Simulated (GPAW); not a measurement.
# HfS2 (P-3m1) in GPAW: a series of runs, part 2 of 2

GPAW 26.7.0.

## 4. Band structure, TASK, spin-orbit coupling, no magnetisation

File run.py:

```python
import numpy as np
from ase.dft.bandgap import bandgap
from ase.io import read, write
from ase.units import GPa
from gpaw import GPAW, PW
from gpaw.spinorbit import soc_eigenstates

atoms = read('POSCAR')

calc = GPAW(mode=PW(600),
            xc='MGGA_X_TASK+LDA_C_PW',
            kpts={'size': (6, 6, 3), 'gamma': True},
            occupations={'name': 'fermi-dirac', 'width': 0.05},
            nbands=24,
            convergence={'density': 1e-05, 'energy': 1e-05},
            maxiter=150,
            txt='gpaw.txt')
atoms.calc = calc
energy = atoms.get_potential_energy()
forces = atoms.get_forces()
stress = atoms.get_stress()
calc.write('gs.gpw')
write('result.traj', atoms)
print(f'Energy: {energy:.6f} eV')
print('Forces (eV/A):')
print(forces.round(4))
print('Stress (GPa):', (stress / GPa).round(3))
print('Fermi level:', round(calc.get_fermi_level(), 4), 'eV')
print(f'Gap: {bandgap(calc)[0]:.4f} eV, direct: {bandgap(calc, direct=True)[0]:.4f} eV')

path = atoms.cell.bandpath('GMKGALHA,LM,KH', npoints=100, eps=1e-4)
bs_calc = calc.fixed_density(kpts=path, symmetry='off', nbands=38,
                             convergence={'bands': 'CBM+6.0', 'eigenstates': 1e-6}, txt='bands.txt')
bs = bs_calc.band_structure()
bs.write('bs.json')
print(f'Gap on the path: {bandgap(bs_calc)[0]:.4f} eV')

soc = soc_eigenstates(bs_calc, theta=0, phi=0, ignore_xc_potential=True)
np.savetxt('soc_bands.dat', soc.eigenvalues(), fmt='%.4f')
mesh = soc_eigenstates('gs.gpw', theta=0, phi=0, ignore_xc_potential=True)
np.savetxt('soc_mesh.dat', mesh.eigenvalues(), fmt='%.4f')
print('Fermi level with spin-orbit coupling:', round(mesh.fermi_level, 4), 'eV')
```

File POSCAR:

```
HfS2
1.0
    3.6396641800      0.0000000000      0.0000000000
   -1.8198320900      3.1520416411      0.0000000000
    0.0000000000      0.0000000000      6.0555624700
Hf S
1 2
Direct
    0.0000000000      0.0000000000      0.0000000000
    0.3333333333      0.6666666667      0.2360479500
    0.6666666667      0.3333333333      0.7639520500
```

Potentials or basis: GPAW PAW data sets (gpaw-data 1.2.1), pw.

Command:

```console
$ OMP_NUM_THREADS=1 python run.py
```

gpaw.txt:

```text
__  _  _
 | _ |_)|_||  |
 |__||  | ||/\| - 26.7.0

Input parameters:
  mode=PW(ecut=600.0),
  convergence={'density': 1e-05, 'energy': 1e-05},
  kpts=MonkhorstPack(size=(6, 6, 3), gamma=True),
  maxiter=150,
  nbands=24,
  occupations=Occupations(name='fermi-dirac', width=0.05),
  xc=XC(name='MGGA_X_TASK+LDA_C_PW')

Diagonalizing LCAO Hamiltonian
Converting LCAO to pw mode

            S

        S

       Hf

Atoms  # Å, Bohr magnetons
|   | symbol |         x |        y |        z |    initial magnetic moments |
|---|--------|-----------|----------|----------|-----------------------------|
| 0 |     Hf |  0.000000 | 0.000000 | 0.000000 | ( 0.0000,  0.0000,  0.0000) |
| 1 |      S | -0.000000 | 2.101361 | 1.429403 | ( 0.0000,  0.0000,  0.0000) |
| 2 |      S |  1.819832 | 1.050681 | 4.626159 | ( 0.0000,  0.0000,  0.0000) |

Unit cell  # Å
| periodic |         x |        y |        z |  lengths |     angles |
|----------|-----------|----------|----------|----------|------------|
|      yes |  3.639664 | 0.000000 | 0.000000 | 3.639664 |  90.000000 |
|      yes | -1.819832 | 3.152042 | 0.000000 | 3.639664 |  90.000000 |
|      yes |  0.000000 | 0.000000 | 6.055562 | 6.055562 | 120.000000 |

Number of symmetries: 12
Symmetry operations  # r_c * U_cc + t_c -> r_c
|    | kind |            matrix            |
|----|------|------------------------------|
|  0 |  σ   |  1, 1, 0,  0,-1, 0,  0, 0, 1 |
|  1 |  S6  |  1, 1, 0, -1, 0, 0,  0, 0,-1 |
|  2 |  E   |  1, 0, 0,  0, 1, 0,  0, 0, 1 |
|  3 |  C2  |  1, 0, 0, -1,-1, 0,  0, 0,-1 |
|  4 |  C2  |  0, 1, 0,  1, 0, 0,  0, 0,-1 |
|  5 |  C3  |  0, 1, 0, -1,-1, 0,  0, 0, 1 |
|  6 |  S6  |  0,-1, 0,  1, 1, 0,  0, 0,-1 |
|  7 |  σ   |  0,-1, 0, -1, 0, 0,  0, 0, 1 |
|  8 |  σ   | -1, 0, 0,  1, 1, 0,  0, 0, 1 |
|  9 |  i   | -1, 0, 0,  0,-1, 0,  0, 0,-1 |
| 10 |  C3  | -1,-1, 0,  1, 0, 0,  0, 0, 1 |
| 11 |  C2  | -1,-1, 0,  0, 1, 0,  0, 0,-1 |

BZ-sampling:
  Number of BZ points: 108
  Number of IBZ points: 17

  Monkhorst-Pack size: [6, 6, 3]
  Monkhorst-Pack shift: [0.08333333333333333, 0.08333333333333333, 0.0]

K-points  # in reciprocal-cell coordinates
|     |                                coordinates |     weight |
|-----|--------------------------------------------|------------|
|   0 | (  0.00000000,   0.00000000,   0.00000000) | 0.00925926 |
|   1 | (  0.00000000,   0.00000000,   0.33333333) | 0.01851852 |
|   2 | (  0.16666667,   0.00000000,  -0.33333333) | 0.05555556 |
|   3 | (  0.16666667,   0.00000000,   0.00000000) | 0.05555556 |
|   4 | (  0.16666667,   0.00000000,   0.33333333) | 0.05555556 |
|   5 | (  0.33333333,  -0.16666667,   0.00000000) | 0.05555556 |
|   6 | (  0.33333333,  -0.16666667,   0.33333333) | 0.11111111 |
|   7 | (  0.33333333,   0.00000000,  -0.33333333) | 0.05555556 |
|   8 | (  0.33333333,   0.00000000,   0.00000000) | 0.05555556 |
|   9 | (  0.33333333,   0.00000000,   0.33333333) | 0.05555556 |
| ... |                                            |            |
|  16 | (  0.50000000,   0.50000000,   0.33333333) | 0.05555556 |

Plane wave coefficients: 2331
Cutoff: 600.0 eV

Spin-components: 1 (collinear spins)
Bands:           24
Projectors:      16
Spin-degeneracy: 2
Datatype:        complex128

Parallelization:
  kpt:    1
  domain: 1
  band:   1

Density:
  Valence electrons: 24.0
  Components: 1
  Grid points: [21 21 35]
  Charge: 0.0  # |e|

Potential:
  Grid points: [21 21 35]

species:
  Hf:
    name:    Hafnium
    Z:       72.0
    valence: 12
    core:    60
    charge:  0.0  # [|e|]
    compensation charges:
      type: gauss
      rc: 0.41  # [Å]
      lmax: 2
    cutoffs:
      filter: 2.36  # [Å]
      core: 4.02  # [Å]
    projectors
    | kind |    occ | energy [eV] | rcut [Å] |
    |------|--------|-------------|----------|
    |   5s |  2.000 |     -66.831 |    1.397 |
    |   6s |  2.000 |      -5.097 |    1.397 |
    |   5p |  6.000 |     -35.599 |    1.307 |
    |   6p |  0.000 |      -1.401 |    1.307 |
    |   5d |  2.000 |      -2.699 |    1.334 |
    |    d |        |      24.513 |    1.334 |

    Using partial waves for Hf as LCAO basis

  S:
    name:    Sulfur
    Z:       16.0
    valence: 6
    core:    10
    charge:  0.0  # [|e|]
    compensation charges:
      type: gauss
      rc: 0.24  # [Å]
      lmax: 2
    cutoffs:
      filter: 1.77  # [Å]
      core: 1.66  # [Å]
    projectors
    | kind |    occ | energy [eV] | rcut [Å] |
    |------|--------|-------------|----------|
    |   3s |  2.000 |     -17.254 |    0.974 |
    |   3p |  4.000 |      -7.008 |    0.979 |
    |    s |        |       9.957 |    0.974 |
    |    p |        |      20.203 |    0.979 |
    |    d |        |       0.000 |    0.900 |

    Using partial waves for S as LCAO basis

Reference energy: -431601.355070  # eV

eigensolver:
  PPCG
  Converge bands: occupied
  niter=2

density mixing:
  MSR1-Mixer
  Pratt-step length: 0.05
  Maximum mixing coefficient: 0.75
  Old densities: 10
  SVD Regularization: 0.005
  Good broyden scale: 1.0
  Trust region scale: 1.0
  Backstep threshold: 4.0
  History deletion threshold: 6.0
  Fourier metric: weight=20.0, sigma=0.015

occupation numbers:
  Fermi-Dirac:
    width: 0.0500  # eV

poisson solver:
  ecut: 4800.0  # eV

xc functional:
  name: MGGA_X_TASK+LDA_C_PW with 2 nearest neighbor stencil

convergence criteria:
- Maximum integral of absolute [dens]ity change: 1e-05 electrons / valence electron
- Maximum [total energy] change in last 3 cyles: 1e-05 eV / valence electron
- Maximum integral of absolute [eigenst]ate change: 4e-08 eV^2 / valence electron
maximum number of iterations: 150

SCF iterations
|iter     | |      energy | eigst |  dens |
|---------|-|-------------|-------|-------|
|iter:   1| |   19.379502 | +0.02 |       |
|iter:   2| |   37.675434 | -0.76 | -1.04 |
|iter:   3| |-8408033.373417 | +5.86 | -1.02 |
|iter:   4| |   57.296510 | +1.90 | +2.23 |
|iter:   5| |   36.688451 | +1.27 | -0.33 |
|iter:   6| |   37.619194 | -0.49 | -1.16 |
|iter:   7| |   37.569745 | -2.13 | -1.45 |
|iter:   8| |   37.545204 | -2.15 | -1.60 |
|iter:   9| |   37.560168 | -3.40 | -1.87 |
|iter:  10| |   37.576957 | -3.66 | -2.06 |
|iter:  11| |   37.579223 | -4.32 | -2.46 |
|iter:  12| |   37.579387 | -4.82 | -2.82 |
|iter:  13| |   37.579416c| -5.52 | -3.34 |
|iter:  14| |   37.579416c| -6.56 | -4.30 |
|iter:  15| |   37.579415c| -7.44c| -4.65 |
|iter:  16| |   37.579415c| -7.55c| -5.16c|

Converged in 16 steps
Energy contributions relative to reference atoms: (reference = -431601.355070)

Energy contributions:
  Kinetic:          31.739193
  Coulomb:         -31.019609
  Zero:             -1.196592
  External:          0.000000
  Xc:               38.056423
  Entropy:          -0.000000
  Spinorbit:         0.000000
  ----------------------------
  Free energy:      37.579415
  Extrapolated:     37.579415

dipole moment: (-6.558807, -11.360186, -21.824685)  # |e|*Ang

Fermi level: 5.519
Eigenvalues  # (at kpt = [0.000, 0.000, 0.000])
| band index |      eig [eV] | occ [0-2] |
|------------|---------------|-----------|
|          0 |       -61.720 |     2.000 |
|        ... |               |           |
|          4 |        -9.503 |     2.000 |
|          5 |        -7.691 |     2.000 |
|          6 |        -0.158 |     2.000 |
|          7 |         1.507 |     2.000 |
|          8 |         1.507 |     2.000 |
|          9 |         4.386 |     2.000 |
[... 8 lines left out ...]
|         18 |        12.582 |     0.000 |
|         19 |        15.554 |     0.000 |
|        ... |               |           |
|         23 |        20.379 |     0.000 |

Gap: 2.141 eV
Transition (v -> c):
  (s=0, k=3, n=11, [0.17, 0.00, 0.00]) -> (s=0, k=16, n=12, [0.50, 0.50, 0.33])
Direct/indirect transitions are different
Direct gap: 2.868 eV
Transition at: (s=0, k=3, n=11, [0.17, 0.00, 0.00])

Forces  # eV/Ang
|        x |        y |        z |
|----------|----------|----------|
| -0.00000 |  0.00000 |  0.00000 |  # Hf   0
|  0.00000 | -0.00000 |  0.22069 |  # S    1
|  0.00000 | -0.00000 | -0.22069 |  # S    2

Stress tensor  # eV/Ang^3
|         x |         y |         z |
|-----------|-----------|-----------|
| -0.050724 |  0.000000 |  0.000000 |
|  0.000000 | -0.050724 | -0.000000 |
|  0.000000 | -0.000000 | -0.045741 |

# Writing to gs.gpw (mode='')
```

What came out:

- Free energy: 37.5794 eV
- Pressure: 7.9 GPa
- Largest force: 0.221 eV/Å
- Band gap on the k mesh: 2.07 eV, indirect (least direct gap 2.79 eV)
- Band gap along the path: 2.02 eV, indirect (least direct gap 2.79 eV)

Forces on the atoms (eV/Å):
```
Hf   0.000  0.000  0.000
S    0.000  0.000  0.221
S    0.000  0.000 -0.221
```

Stress tensor (GPa, compression positive):
```
8.13 0.00 0.00
0.00 8.13 0.00
0.00 0.00 7.33
```

Levels at the corners of the path, in eV from the valence-band top:
| point | band 21 | band 22 | band 23 | band 24 | band 25 | band 26 | band 27 | band 28 |
| --- | --- | --- | --- | --- | --- | --- | --- | --- |
| Γ | -0.03 | -0.03 | 0.00 | 0.00 | 2.79 | 2.79 | 2.83 | 2.84 |
| M | -1.81 | -1.81 | -1.32 | -1.32 | 2.17 | 2.17 | 4.87 | 4.87 |
| K | -2.09 | -2.09 | -1.70 | -1.70 | 3.58 | 3.58 | 4.49 | 4.49 |
| Γ | -0.03 | -0.03 | 0.00 | 0.00 | 2.79 | 2.79 | 2.83 | 2.84 |
| A | -0.24 | -0.24 | -0.09 | -0.09 | 2.78 | 2.78 | 2.81 | 2.81 |
| L | -1.25 | -1.25 | -0.92 | -0.92 | 2.02 | 2.02 | 4.86 | 4.86 |
| H | -1.87 | -1.87 | -1.86 | -1.86 | 3.71 | 3.71 | 4.29 | 4.29 |
| A | -0.24 | -0.24 | -0.09 | -0.09 | 2.78 | 2.78 | 2.81 | 2.81 |
| L | -1.25 | -1.25 | -0.92 | -0.92 | 2.02 | 2.02 | 4.86 | 4.86 |
| M | -1.81 | -1.81 | -1.32 | -1.32 | 2.17 | 2.17 | 4.87 | 4.87 |
| K | -2.09 | -2.09 | -1.70 | -1.70 | 3.58 | 3.58 | 4.49 | 4.49 |
| H | -1.87 | -1.87 | -1.86 | -1.86 | 3.71 | 3.71 | 4.29 | 4.29 |

Caveat: spin-orbit coupling was added after a scalar SCF, so levels and gaps hold it while energy, forces, pressure and moments don't; this program's spin-orbit splittings come out too wide for heavy elements; the PAW data sets were made with another functional, which shifts forces and pressure a little.

## 5. The runs side by side

| task | level | potentials or basis | spin | data set | band path | band points | spin axis theta (degrees) | spin axis phi (degrees) | gap on the mesh (eV) | pressure (GPa) | largest force (eV/Å) |
| --- | --- | --- | --- | --- | --- | --- | --- | --- | --- | --- | --- |
| equation of state | LDA | JTH PAW 2.0, LDA, pw | off | Hf jth, S jth | - | - | - | - | - | - | - |
| band structure | LDA | the program's PAW data sets (release 1.2.1) made for this functional, pw | SOC, no magnetisation | - | GMKGALHA,LM,KH | 60 | 90 | 45 | 1.01 | -3.9 | 0.21 |
| band structure | TASK | GPAW PAW data sets (gpaw-data 1.2.1), pw | SOC, no magnetisation | - | GMKGALHA,LM,KH | 100 | 0 | 0 | 2.07 | 7.9 | 0.22 |

Alike in all rows: cell as given; k mesh 6 × 6 × 3; cutoff (eV) 600; smearing fermi-dirac 0.05 eV.

Caveats: spin-orbit coupling was added after a scalar SCF, so levels and gaps hold it while energy, forces, pressure and moments don't (some runs); this program's spin-orbit splittings come out too wide for heavy elements (some runs); the program truncates these outside data sets (some runs); the PAW data sets were made with another functional, which shifts forces and pressure a little (some runs).

Absolute energies hang on the potentials; compare differences alone.

## 6. Against experiment

Step 3. Measured gap of HfS2: 1.96 eV (indirect; quoted in “Stress-Tuned Optical Transitions in Layered 1T-MX2 (M=Hf, Zr, Sn; X=S, Se) Crystals”, 2022, pmc:9565717). This calculation gives 0.96 eV (-1.00 eV). So large a miss can be the level of theory's own, or it may mean another phase, state or a wrong row. The value is that of LDA, without temperature or zero-point motion. Semilocal functionals fall short of measured gaps as a rule. The cell is a database's relaxed one, not the measured one, which moves gaps too.

Step 4. Measured gap of HfS2: 1.96 eV (indirect; quoted in “Stress-Tuned Optical Transitions in Layered 1T-MX2 (M=Hf, Zr, Sn; X=S, Se) Crystals”, 2022, pmc:9565717). This calculation gives 2.02 eV (+0.06 eV). The value is that of TASK, without temperature or zero-point motion. The cell is a database's relaxed one, not the measured one, which moves gaps too.
